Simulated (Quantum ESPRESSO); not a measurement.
Crystal: HfS.

```
CELL_PARAMETERS angstrom
3.38520 0.00000 0.00000
-1.69260 2.93167 0.00000
0.00000 0.00000 3.42924
ATOMIC_POSITIONS crystal
Hf 0.00000 0.00000 0.00000
S 0.66667 0.33333 0.50000
```

The cell comes from a database or a generator and needn't be the stable form of this composition.

```yaml
Program: Quantum ESPRESSO 7.5
Task: single point
Functional: PBE
Potentials_or_basis: SSSP 1.3 efficiency PBE
Cutoff: 816 eV
Density_cutoff: 5987 eV
k_mesh: 9 × 9 × 8
Occupations: fermi-dirac, width 0.05 eV
Spin: no spin polarisation
```

On this cell: pressure 2.3 GPa; largest force under 0.003 eV/Å; band gap on the k mesh none (metal or under the smearing width).

The same run follows on a disturbed copy (atoms moved at random, drawn with an rms of 0.05 Å):

```
Hf S
1.0
     3.38520    0.00000    0.00000
    -1.69260    2.93167    0.00000
     0.00000    0.00000    3.42924
Hf S
1 1
Direct
  0.99464 0.00236 0.00600
  0.66483 0.33717 0.51392
```

Problem. What changes?

Solution. The energy (extrapolated to zero smearing) moves by +2.0 meV/atom; pressure 2.4 GPa; largest force 0.273 eV/Å; band gap on the k mesh none (metal or under the smearing width).

Forces on the atoms (eV/Å):
```
Hf   0.093  0.042  0.253
S   -0.093 -0.042 -0.253
```

Stress tensor (GPa, compression positive):
```
 1.97 -0.22  0.05
-0.22  2.18  0.02
 0.05  0.02  2.92
```

Of two timed runs behind this (PBE single point; inputs of 2 atoms), the shorter took 21 s of wall time and the longer 89 s, on one thread of Arm Neoverse V2. Launch command of the longer: `OMP_NUM_THREADS=1 pw.x -in pw.in > pw.out`. The hosts were shared, so the times are rough.
